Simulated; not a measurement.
**InPt₃ (Pm-3m)**

All numbers below come from DFT PBEsol, scalar-relativistic, plane waves, PAW.

Plane waves to 420 eV, a k mesh through Γ of 10×10×10 on the computed 4-atom cell and Gaussian smearing (0.10 eV); no spin polarisation.

The structure is relaxed at this level of theory with its symmetry kept. Whether it is the stable form of this composition wasn't checked.

```
CELL_PARAMETERS angstrom
3.99286 0.00000 0.00000
0.00000 3.99286 0.00000
0.00000 0.00000 3.99286
ATOMIC_POSITIONS crystal
In 0.00000 0.00000 0.00000
Pt 0.50000 0.50000 0.00000
Pt 0.00000 0.50000 0.50000
Pt 0.50000 0.00000 0.50000
```

Task: Formation energy from the elements' standard states (uncorrected)?

Result: -0.373 eV/atom.

Task: Density of states at the Fermi level?

Result: 3.38 states/eV per cell.

Task: Löwdin character within 0.5 eV of the Fermi level?

Result: Pt 5d 82 %.

Task: Bulk modulus?

Result: 229 GPa.

Task: Its pressure derivative?

Result: 5.3.

Task: Bader charges (e)?

Result: In (1 in the cell) 1.05, Pt (3 in the cell) -0.35.

Spin-orbit coupling is left out, which matters for the bands of heavy elements.

Cost: 11 of the runs behind this took 1.6 to 44 s of wall time each (median 7.3 s), on 1 to 4 threads of Arm Neoverse V2 (where recorded). Among them: PBEsol cell relaxation, 7.3 s on 4 threads; PBEsol single point (8 runs), 6.2 to 44 s each on one thread. This isn't a like-for-like benchmark. Some hosts were shared with other jobs. The program was a development build.
